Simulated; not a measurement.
La2S3 (Pnma) from a database of computed structures at its r2SCAN geometry, run at 2 levels of theory. Non-magnetic throughout; all numbers are computed.

The PBE+SOC input:
```yaml
crystal:
  lattice:
    - [7.6299346974, 0.0, 0.0]
    - [0.0, 4.1630947395, 0.0]
    - [0.0, 0.0, 15.9150209888]
  atoms:
    - { symbol: La, position: [0.1459199919, 0.25, 0.7952786135] }
    - { symbol: La, position: [0.8540800081, 0.75, 0.2047213865] }
    - { symbol: La, position: [0.6459199919, 0.25, 0.7047213865] }
    - { symbol: La, position: [0.3540800081, 0.75, 0.2952786135] }
    - { symbol: La, position: [0.7642518964, 0.25, 0.4559236218] }
    - { symbol: La, position: [0.2357481036, 0.75, 0.5440763782] }
    - { symbol: La, position: [0.2642518964, 0.25, 0.0440763782] }
    - { symbol: La, position: [0.7357481036, 0.75, 0.9559236218] }
    - { symbol: S, position: [0.3714903244, 0.25, 0.4328707971] }
    - { symbol: S, position: [0.6285096756, 0.75, 0.5671292029] }
    - { symbol: S, position: [0.8714903244, 0.25, 0.0671292029] }
    - { symbol: S, position: [0.1285096756, 0.75, 0.9328707971] }
    - { symbol: S, position: [0.1462851223, 0.25, 0.2196060428] }
    - { symbol: S, position: [0.8537148777, 0.75, 0.7803939572] }
    - { symbol: S, position: [0.6462851223, 0.25, 0.2803939572] }
    - { symbol: S, position: [0.3537148777, 0.75, 0.7196060428] }
    - { symbol: S, position: [0.4883253202, 0.75, 0.1093900242] }
    - { symbol: S, position: [0.5116746798, 0.25, 0.8906099758] }
    - { symbol: S, position: [0.9883253202, 0.75, 0.3906099758] }
    - { symbol: S, position: [0.0116746798, 0.25, 0.6093900242] }
kpoints:
  mp_grid: { grid: [4, 6, 2] }
  band_path:
    path:
      - [0.0, 0.0, 0.0]
      - [0.5, 0.0, 0.0]
      - [0.5, 0.5, 0.0]
      - [0.0, 0.5, 0.0]
      - [0.0, 0.0, 0.5]
      - [0.5, 0.0, 0.5]
      - [0.5, 0.5, 0.5]
      - [0.0, 0.5, 0.5]
    npoints: 1
hamiltonian:
  xc: pbe
scf:
  occupations: { method: fermi_dirac, width: 0.02 }
  n_extra_bands: 18
magnetization:
  noncollinear: true
  spin_orbit: true
output:
  forces: true
  stress: true
  eigenvalues: true
```

Main results, then, where recorded, the levels near the gap in eV from the Fermi energy (columns number the bands from 0), one row a point of the path (Γ, X, S, Y, Z, U, R, T):
```
Crystal: 20 atoms, lattice volume = 505.527 Å³
Symmetry: 8 space group operations + 8 with time reversal
Magnetic group: BNS 62.442 (UNI 540)
```
```
Basis set: ecut = 420 eV, 9869 PW (Γ)
Bands: 178, of which v1, the nominal top of the filled ones, is band 160 counted from 1 (159 counted from 0)
k-points: 24 of 48
Free energy (F): -60912.218238 eV
Fermi energy:    8.885510 eV
--- Forces (eV/Å), atoms counted from 1 ---
  atom   1  La      0.00240      0.00000    -0.01261
  atom   2  La    -0.00240      0.00000      0.01261
  atom   3  La      0.00240      0.00000      0.01261
  atom   4  La    -0.00240      0.00000    -0.01261
  atom   5  La      0.00592      0.00000      0.00676
  atom   6  La    -0.00592      0.00000    -0.00676
  atom   7  La      0.00592      0.00000    -0.00676
  atom   8  La    -0.00592      0.00000      0.00676
  atom   9  S       0.00752      0.00000    -0.02336
  atom  10  S     -0.00752      0.00000      0.02336
  atom  11  S       0.00752      0.00000      0.02336
  atom  12  S     -0.00752      0.00000    -0.02336
  atom  13  S     -0.01769      0.00000    -0.00422
  atom  14  S       0.01769      0.00000      0.00422
  atom  15  S     -0.01769      0.00000      0.00422
  atom  16  S       0.01769      0.00000    -0.00422
  atom  17  S       0.00090      0.00000    -0.00184
  atom  18  S     -0.00090      0.00000      0.00184
  atom  19  S       0.00090      0.00000      0.00184
  atom  20  S     -0.00090      0.00000    -0.00184
--- Stress (GPa, compression-positive) ---
       -0.189256       0.000000       0.000000
        0.000000      -0.119356       0.000000
        0.000000       0.000000      -0.213195
  P = ⅓ Tr σ = -0.1739 GPa (-1.739 kbar)
```

The PBE+SOC gap is direct at Γ: 1.00 eV.

Question: In the first input these blocks are replaced (the band path and keys that only write files left aside):
```yaml
kpoints:
  mp_grid: { grid: [2, 4, 2] }
hamiltonian:
  xc: pbe0
scf:
  occupations: { method: fixed }
  n_extra_bands: 9
```
(magnetization left out)
What comes out?

Answer:
```
Basis set: ecut = 420 eV, 9869 PW (Γ)
Bands: 89, of which v1, the nominal top of the filled ones, is band 80 counted from 1 (79 counted from 0)
k-points: 12 of 16
Exchange kernel: α = 0.2500, full range, Wigner–Seitz truncation, v(0) = 13102.2290 eV·Å³, q-mesh 2×4×2
hybrid outer 1: dexx = +2.140e-1 eV, tail = 6.21e-4 eV
hybrid outer 2: dexx = +2.069e-5 eV, tail = 4.96e-7 eV, Δε = 2.94e-3 eV, ΔF = 8.72e-3 eV/Å
hybrid outer 3: dexx = +1.122e-8 eV, tail = 5.34e-9 eV, Δε = 3.16e-5 eV, ΔF = 1.53e-4 eV/Å
Free energy (F): -60908.520142 eV
Fermi energy:    7.512519 eV
--- Forces (eV/Å), atoms counted from 1 ---
  atom   1  La      0.01912      0.00000      0.00107
  atom   2  La    -0.01912      0.00000    -0.00107
  atom   3  La      0.01912      0.00000    -0.00107
  atom   4  La    -0.01912      0.00000      0.00107
  atom   5  La      0.01717      0.00000    -0.02313
  atom   6  La    -0.01717      0.00000      0.02313
  atom   7  La      0.01717      0.00000      0.02313
  atom   8  La    -0.01717      0.00000    -0.02313
  atom   9  S       0.03412      0.00000    -0.01877
  atom  10  S     -0.03412      0.00000      0.01877
  atom  11  S       0.03412      0.00000      0.01877
  atom  12  S     -0.03412      0.00000    -0.01877
  atom  13  S     -0.00817      0.00000    -0.03418
  atom  14  S       0.00817      0.00000      0.03418
  atom  15  S     -0.00817      0.00000      0.03418
  atom  16  S       0.00817      0.00000    -0.03418
  atom  17  S     -0.01870      0.00000    -0.01373
  atom  18  S       0.01870      0.00000      0.01373
  atom  19  S     -0.01870      0.00000      0.01373
  atom  20  S       0.01870      0.00000    -0.01373
--- Stress (GPa, compression-positive) ---
       -0.810266       0.000000       0.000000
        0.000000      -0.869493       0.000000
        0.000000       0.000000      -0.789097
  P = ⅓ Tr σ = -0.8230 GPa (-8.230 kbar)
```
```tsv
band_75	band_76	band_77	band_78	band_79	band_80	band_81	band_82
-0.579	-0.521	-0.519	-0.011	0.000	2.447	3.236	3.597
-0.555	-0.528	-0.528	-0.078	-0.078	3.422	3.422	3.788
-1.005	-0.429	-0.429	-0.429	-0.429	4.030	4.030	4.030
-0.973	-0.835	-0.835	-0.693	-0.693	4.202	4.202	4.380
-0.527	-0.461	-0.461	-0.216	-0.216	2.761	2.761	3.965
-0.537	-0.350	-0.350	-0.224	-0.224	3.443	3.443	3.778
-1.012	-0.426	-0.426	-0.426	-0.426	3.992	3.992	3.992
-0.991	-0.859	-0.859	-0.726	-0.726	4.229	4.229	4.302
```
With PBE0 the gap is 2.45 eV and direct, at Γ. The mean pressure at these positions is -0.8 GPa, compression counted positive. (The program warns that its thresholds are loose for a hybrid's stress.)

The hybrids run on coarser meshes, which limits their stresses and small splittings of levels.

Totals of different functionals, or with and without spin-orbit coupling, can't be compared.

Only the levels marked +SOC include spin-orbit coupling.

The meshes of the hybrids are coarse, so their gaps aren't converged to the digits shown.

Timing: 5 timed runs behind this (inputs of 20 atoms) took 11 s to 3.9 min of wall time each (median 19 s), on one NVIDIA H100 GPU, with 2 threads of AMD EPYC 7R13 (Zen 3). Of these: PBE relaxation, 11 s; PBE band structure, 12 s; r2SCAN relaxation, 19 s; PBE0 single point, 3.9 min. This isn't a like-for-like benchmark. The hosts were shared, and the program was a development build.
